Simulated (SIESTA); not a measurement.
CuPd:

```
CELL_PARAMETERS angstrom
1.35458 0.78207 4.21895
-1.35458 0.78207 4.21895
0.00000 -1.56413 4.21895
ATOMIC_POSITIONS crystal
Pd 0.50000 0.50000 0.50000
Cu 0.00000 0.00000 0.00000
```

The cell comes from a database or a generator and needn't be the stable form of this composition.

| Item | Value |
| --- | --- |
| Program | SIESTA 5.4.2 |
| Task | single point |
| Functional | PBEsol |
| Potentials or basis | PseudoDojo 0.4 standard (PBEsol files) |
| Basis | DZP (energy shift 0.003 Ry; two zetas on semicore shells) |
| Grid cutoff | 800 Ry |
| Energy shift | 0.003 Ry |
| k mesh | 11 × 11 × 11 |
| Occupations | fermi-dirac, width 0.05 eV |
| Spin | no spin polarisation |

On this cell: pressure -3.5 GPa; largest force under 0.003 eV/Å; band gap on the k mesh none (metal or under the smearing width).

The same run follows on a disturbed copy (atoms moved at random, drawn with an rms of 0.05 Å):

```
CELL_PARAMETERS angstrom
1.35458 0.78207 4.21895
-1.35458 0.78207 4.21895
0.00000 -1.56413 4.21895
ATOMIC_POSITIONS crystal
Pd 0.48155 0.52129 0.49373
Cu 0.01085 0.99249 0.99344
```

Problem. What does the disturbed cell give?

Solution. The energy (extrapolated to zero smearing) moves by +3.3 meV/atom; pressure -3.3 GPa; largest force 0.167 eV/Å; band gap on the k mesh none (metal or under the smearing width).

Forces in eV/Å, atoms in the order of the input:
```
Pd   0.167  0.002  0.009
Cu  -0.167 -0.002 -0.009
```

Stress tensor (GPa, compression positive):
```
-3.96  0.00  0.00
 0.00 -3.96 -0.28
 0.00 -0.28 -1.86
```

Caveats: short orbitals over semicore shells can move pressures by several GPa; the basis of atomic orbitals isn't converged, which shifts pressures, moduli and gaps.

Of two timed runs behind this (PBEsol single point; inputs of 2 atoms), the shorter needed 6.6 min of wall time and the longer 6.9 min, on one thread of Arm Neoverse N1. Launch command: `siesta < CuPd.fdf > CuPd.out 2>&1`. The hosts were shared, so the times are rough.
